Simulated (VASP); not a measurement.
# MgS: X-ray absorption by the Bethe-Salpeter equation

MgS, Fm-3m (no. 225), 2 atoms in the cell. PBE, X-ray absorption, Bethe-Salpeter equation; PAW potentials Mg_GW, S_GW (PBE set).

Element with the hole: Mg; Shell: 1s.

## Input

INCAR.step1:
```
ALGO = Normal ; EDIFF = 1E-8
ENCUT = 300 ; GGA = PE
ISMEAR = 0 ; LASPH = T
LCHARG = F ; LWAVE = T
PREC = Normal ; SIGMA = 0.01
```

INCAR.step2, as INCAR.step1 but for:
```
- ALGO = Normal
+ ALGO = Exact
+ ISTART = 1
+ LOPTICS = T
+ NBANDS = 104
+ NELM = 1
```

INCAR.step3:
```
ALGO = EVGW0 ; EDIFF = 1E-8
ENCUT = 300 ; ENCUTGW = 200
GGA = PE ; ISMEAR = 0
ISTART = 1 ; KPAR = 4
LASPH = T ; LCHARG = F
LWAVE = T ; NBANDS = 104
NBANDSGW = 24 ; NELMGW = 1
NOMEGA = 96 ; OMEGAMAX = 30
PREC = Normal ; PRECFOCK = Fast
SIGMA = 0.01
```

INCAR.step4:
```
ALGO = BSE ; ANTIRES = 0
CH_AMPLIFICATION = 1000.0 ; CLL = 0
CLN = 1 ; CLNT = 1
CSHIFT = 0.3 ; EDIFF = 1E-8
ENCUT = 300 ; ENCUTGW = 200
GGA = PE ; IBSE = 2
ICORELEVEL = 2 ; ISMEAR = 0
ISTART = 1 ; LASPH = T
LCHARG = F ; LWAVE = F
NBANDS = 104 ; NBANDSO = 0
NBANDSV = 20 ; PREC = Normal
PRECFOCK = Fast ; SIGMA = 0.01
```

KPOINTS:
```
Automatic mesh
0
Gamma
  7 7 7
  0 0 0
```

POSCAR:
```
MgS
1.0
    0.0000000000      2.6016500000      2.6016500000
    2.6016500000      0.0000000000      2.6016500000
    2.6016500000      2.6016500000      0.0000000000
Mg S
1 1
Direct
    0.0000000000      0.0000000000      0.0000000000
    0.5000000000      0.5000000000      0.5000000000
```

Commands (each step's output is kept before the next begins):
```
cat potpaw_PBE.64/Mg_GW/POTCAR potpaw_PBE.64/S_GW/POTCAR > POTCAR
cp INCAR.step1 INCAR
mpirun -np 4 vasp_std > vasp.out
cp INCAR.step2 INCAR
mpirun -np 4 vasp_std > vasp.out
cp INCAR.step3 INCAR
mpirun -np 4 vasp_std > vasp.out
cp INCAR.step4 INCAR
mpirun -np 4 vasp_std > vasp.out
```

## Result

- Onset on the program's own scale (eV): 1266.6
- Main peak above the onset (eV): 2.0

Peaks of the broadened spectrum:

| Above the onset (eV) | Height relative to the largest peak |
|---|---|
| 1.1 | 0.93 |
| 2.0 | 1.00 |
| 3.0 | 0.91 |
| 8.6 | 0.64 |
| 12.5 | 0.41 |
| 14.9 | 0.28 |
| 17.6 | 0.30 |

Spectrum, largest value 1:

| Energy from the onset (eV) | Intensity |
|---|---|
| -3 | 0.02 |
| -2 | 0.04 |
| -1 | 0.09 |
| 0 | 0.46 |
| 1 | 0.93 |
| 2 | 1.00 |
| 3 | 0.91 |
| 4 | 0.64 |
| 5 | 0.44 |
| 6 | 0.39 |
| 7 | 0.35 |
| 8 | 0.52 |
| 9 | 0.57 |
| 10 | 0.44 |
| 11 | 0.26 |
| 12 | 0.36 |
| 13 | 0.35 |
| 14 | 0.28 |
| 15 | 0.28 |
| 16 | 0.23 |
| 17 | 0.26 |
| 18 | 0.28 |
| 19 | 0.22 |
| 20 | 0.26 |

The onset is where the spectrum, broadened by 0.6 eV, first reaches half the height of its first peak; its absolute energy rests on the level of a frozen core, so only differences between like runs count.

VASP 6.6.1 took 1020 s on 4 cores (Intel Xeon Platinum 8488C (Sapphire Rapids)), a shared host.
